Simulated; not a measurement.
The cell is ZrO2 (started from an entry of an open crystallographic database); cell and atoms were relaxed with r2SCAN. The symmetry is Pca2_1 (No. 29, orthorhombic); conventional cell a = 5.287 Å, b = 5.073 Å, c = 5.098 Å, 11.39 Å³ an atom. Zr has 7 O at 2.04–2.27 Å; O has 3 Zr at 2.04–2.16 Å; O has 4 Zr at 2.13–2.27 Å.

```yaml
crystal:
  lattice:
    - [5.28663, 0.00000, 0.00000]
    - [0.00000, 5.07270, 0.00000]
    - [0.00000, 0.00000, 5.09805]
  atoms:
    - { symbol: Zr, position: [0.96943, 0.73353, 0.75121] }
    - { symbol: Zr, position: [0.03057, 0.26647, 0.25121] }
    - { symbol: Zr, position: [0.46943, 0.26647, 0.75121] }
    - { symbol: Zr, position: [0.53057, 0.73353, 0.25121] }
    - { symbol: O, position: [0.63411, 0.93222, 0.89281] }
    - { symbol: O, position: [0.36589, 0.06778, 0.39281] }
    - { symbol: O, position: [0.13411, 0.06778, 0.89281] }
    - { symbol: O, position: [0.86589, 0.93222, 0.39281] }
    - { symbol: O, position: [0.77057, 0.46363, 0.99998] }
    - { symbol: O, position: [0.22943, 0.53637, 0.49998] }
    - { symbol: O, position: [0.27057, 0.53637, 0.99998] }
    - { symbol: O, position: [0.72943, 0.46363, 0.49998] }
```

5 runs of the program on this cell differ in the functional (and in the settings that go with it). Levels are in eV from each run's valence top; v1 is the last filled band, c1 the first empty one.

Run A, mean stress -1.7 GPa (compression positive):

| point | v5 | v3 | v1 | c1 | c2 | c3 |
| --- | --- | --- | --- | --- | --- | --- |
| Γ | -0.94 | -0.26 | 0.00 | 5.83 | 5.87 | 6.07 |
| X | -0.79 | -0.67 | -0.42 | 6.00 | 6.00 | 6.34 |
| S | -1.01 | -0.71 | -0.47 | 5.61 | 5.61 | 5.87 |

Run B, mean stress -8.7 GPa (compression positive):

| point | v5 | v3 | v1 | c1 | c2 | c3 |
| --- | --- | --- | --- | --- | --- | --- |
| Γ | -0.94 | -0.26 | 0.00 | 4.31 | 4.34 | 4.55 |
| X | -0.77 | -0.67 | -0.41 | 4.47 | 4.47 | 4.84 |
| S | -0.99 | -0.70 | -0.47 | 4.12 | 4.12 | 4.38 |

Run C, mean stress 0.0 GPa (compression positive):

| point | v5 | v3 | v1 | c1 | c2 | c3 |
| --- | --- | --- | --- | --- | --- | --- |
| Γ | -0.91 | -0.27 | 0.00 | 4.93 | 4.95 | 5.15 |
| X | -0.77 | -0.66 | -0.42 | 5.08 | 5.08 | 5.42 |
| S | -0.99 | -0.70 | -0.46 | 4.72 | 4.72 | 4.97 |

Run D, mean stress +3.7 GPa (compression positive):

| point | v5 | v3 | v1 | c1 | c2 | c3 |
| --- | --- | --- | --- | --- | --- | --- |
| Γ | -0.91 | -0.26 | 0.00 | 4.41 | 4.43 | 4.64 |
| X | -0.77 | -0.66 | -0.41 | 4.56 | 4.56 | 4.91 |
| S | -0.98 | -0.69 | -0.46 | 4.22 | 4.22 | 4.47 |

Run E, mean stress -2.6 GPa (compression positive):

| point | v5 | v3 | v1 | c1 | c2 | c3 |
| --- | --- | --- | --- | --- | --- | --- |
| Γ | -0.98 | -0.26 | 0.00 | 6.07 | 6.12 | 6.33 |
| X | -0.81 | -0.69 | -0.43 | 6.24 | 6.24 | 6.60 |
| S | -1.02 | -0.73 | -0.47 | 5.82 | 5.82 | 6.11 |

Question: Match the runs to LDA, PBE, r2SCAN, r2SCANh, HSE06.

Answer: A is r2SCANh, B is LDA, C is r2SCAN, D is PBE, E is HSE06. In order of the gap: LDA 3.79, PBE 3.89, r2SCAN 4.40, r2SCANh 5.29, HSE06 5.51 eV. The stress vanishes for r2SCAN, which relaxed the cell.

Calculated for a static, non-magnetic cell.

The stress of a hybrid is loosely converged in these runs.

The meshes of the hybrids are coarse, so their gaps aren't converged to the digits shown.

Wall-clock times with 12 atoms in the input: LDA single point, 18 s; PBE band structure, 33 s; r2SCAN single point, 39 s; PBE relaxation, 51 s; r2SCAN relaxation, 90 s; HSE06 single point, 4.8 min; r2SCANh single point, 6.4 min. They ran on 4 threads of Arm Neoverse V1. Launch command: `dft run input.yaml --threads 4 --pin off --max-ram 7372MiB --backend cpu --events-out ev --progress --plain --runs-dir out`. The times give a sense of scale, and aren't a controlled comparison. The hosts were shared, and the program was a development build.
